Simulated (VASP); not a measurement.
# TiSe₂: an input that fails (relaxed cell and band gap)

TiSe₂, P-3m1 (no. 164), 3 atoms in the cell.

INCAR:
```
SYSTEM = TiSe2
PREC = Accurate
ENCUT = 600
EDIFF = 1E-7
ISMEAR = 0
SIGMA = 0.02
LREAL = .False.
LASPH = .True.
GGA_COMPAT = .False.
ALGO = Normal
NELM = 80
ISIF = 3
LWAVE = .False.
LCHARG = .False.
GGA = LIBXC
IBRION = 2
EDIFFG = -0.005
NSW = 20
KPAR = 2
```

KPOINTS:
```
k-points
0
Gamma
  7 7 4
```

POSCAR:
```
TiSe2
1.0
    3.5360000000      0.0000000000      0.0000000000
   -1.7680000000      3.0622658278      0.0000000000
    0.0000000000      0.0000000000      6.0040000000
Se Ti
2 1
Direct
    0.6666666667      0.3333333333      0.7448000000
    0.3333333333      0.6666666667      0.2552000000
    0.0000000000      0.0000000000      0.0000000000
```

Commands:
```
cat potpaw_PBE.64/Se/POTCAR potpaw_PBE.64/Ti_sv/POTCAR > POTCAR
mpirun -np 2 vasp_std > vasp.out
```

VASP stops with:
```
XC_FOCK_READER: Libxc is attempted to be used, but neither LIBXC1 nor LIBXC2 is specified. ---->  I REFUSE TO CONTINUE WITH THIS SICK JOB ... BYE!!! <----
```

Cause: library asked for but no functional named.

The VASP run behind this (3 atoms in its input) lasted 2.6 s of wall time on 2 MPI ranks of Intel Xeon Platinum 8488C (Sapphire Rapids). The host was shared with other jobs.
